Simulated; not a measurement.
Where the states of EuF2 lie

```cif
data_structure
_symmetry_space_group_name_H-M 'Fm-3m'
_symmetry_Int_Tables_number 225
_cell_length_a 5.7960
_cell_length_b 5.7960
_cell_length_c 5.7960
_cell_angle_alpha 90.000
_cell_angle_beta 90.000
_cell_angle_gamma 90.000
_cell_volume 194.71
loop_
_atom_site_label
_atom_site_type_symbol
_atom_site_symmetry_multiplicity
_atom_site_Wyckoff_symbol
_atom_site_fract_x
_atom_site_fract_y
_atom_site_fract_z
_atom_site_occupancy
Eu1 Eu 4 a 0.00000 0.00000 0.00000 1
F1 F 8 c 0.25000 0.75000 0.75000 1
```

The runs use the primitive cell with vectors (0.000, 2.898, 2.898), (2.898, 0.000, 2.898), (2.898, 2.898, 0.000) Å, to which the k mesh refers.

The cell is COD entry 1010395, as deposited and not checked against the literature; nothing was relaxed. It is an old determination, and later ones may differ.

Semilocal functionals without a Hubbard term describe localised f shells poorly; where the shell is localised, the real material differs.

Other magnetic orders may lie lower; this is the state that the run reached.

No spin–orbit coupling, which matters for the heavy atoms here.

All numbers below come from DFT, PBE, all-electron LAPW, scalar-relativistic.

Numerical set-up: a Γ-centred 11×11×11 k mesh, Fermi–Dirac smearing of 0.05 eV, basis error target 1 meV/atom, spin-polarised from start moments Eu1 7 μB, ending with a cell moment of 7.00 μB.

States per eV and cell, averaged over 0.6 eV, from -1.0 to 3.6 eV, with energies (bin centres) from the Fermi level; empty bins are left out. The partial columns, the largest 4 alone, are projections on Löwdin-orthogonalised atomic shells (those that the program's projection atoms carry: the occupied ones and, for some elements, an empty d or f shell; other empty shells have no column), summed over atoms of an element and both spins. Weights on diffuse s and p shells depend on that basis and aren't pure angular character.

```csv
E (eV),spin-up,spin-down,Eu 4f,Eu 5d,Eu 6s,F 2p
-0.8,0.54,0.00,0.52,0.02,0.00,0.00
-0.2,11.15,0.00,11.01,0.03,0.02,0.07
0.4,0.08,0.04,0.00,0.01,0.08,0.01
1.0,0.85,0.16,0.03,0.66,0.15,0.12
1.6,0.65,1.18,0.06,1.29,0.18,0.17
2.2,0.55,0.27,0.03,0.62,0.09,0.03
2.8,2.26,0.10,0.01,1.96,0.14,0.07
3.4,1.12,1.83,0.12,2.37,0.17,0.09
```

Which of the resolved shells contributes most within 0.3 eV of the Fermi level?

Eu 4f, with 95 % of all states there; Eu 6s follows with 2 %.

Where is the centre of the filled Eu 4f states between -14 eV and the top of the filled states?

-0.45 eV from the Fermi level.

Timing: the run behind this (3 atoms in its input) needed 71 s (wall time) on one thread (processor not recorded). The program was a development build.
